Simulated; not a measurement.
# ZrO2 under strain — electric field gradients

The cell is a COD entry, relaxed with PBE at fixed cell and then changed (z compressed by 2 %, ions relaxed).

```xyz
3
Lattice="0.0000 2.5450 2.4941 2.5450 0.0000 2.4941 2.5450 2.5450 0.0000" Properties=species:S:1:pos:R:3 pbc="T T T"
Zr    0.0000    0.0000    0.0000
O     1.2725    1.2725    1.2470
O     3.8175    3.8175    3.7412
```

Sites (sets of like atoms) are named by element and the number of their first atom in this list.

Level of theory: DFT, PBE, plane waves and PAW, scalar-relativistic, 420 eV cutoff, Γ-centred 10×10×10 k-points, Fermi–Dirac smearing 0.02 eV.

Conventions: |V_zz| ≥ |V_yy| ≥ |V_xx|, η = (V_xx − V_yy)/V_zz, C_Q = eQV_zz/h. ν_Q = 3|C_Q|/[2I(2I − 1)].

Zr-91: I = 5/2, Q = -176.0 mb; ¹⁷O: I = 5/2, Q = -25.58 mb. Q values from Pyykkö, Mol. Phys. 116, 1328 (2018).

| site | atoms (order as listed) | first shell | C_Q (MHz) | η | ν_Q (MHz) |
| --- | --- | --- | --- | --- | --- |
| Zr | 1 | 8 O at 2.19 Å | -4.44 | 0.00 | 0.666 |
| O | 2, 3 | 4 Zr at 2.19 Å | 0.394 | 0.00 | 0.059 |

An axis of threefold or higher order runs through Zr and O, so V_zz lies along it and η is zero.

Without spin–orbit coupling (the program notes it for Zr) the gradients can shift by some per cent, and by up to a factor of two, as the program warns. At this changed cell the PBE pressure is 9 GPa.

Timing: the run behind this (3 atoms in its input) took 3.8 s on one thread of Intel Xeon Platinum 8488C (Sapphire Rapids), with a peak memory of 0.47 GiB. The command was `dft run input.yaml --threads 1 --pin off --max-ram 3072MiB --backend cpu --events-out ev --progress --plain --runs-dir out`. The host was shared with other jobs. The program was a development build.
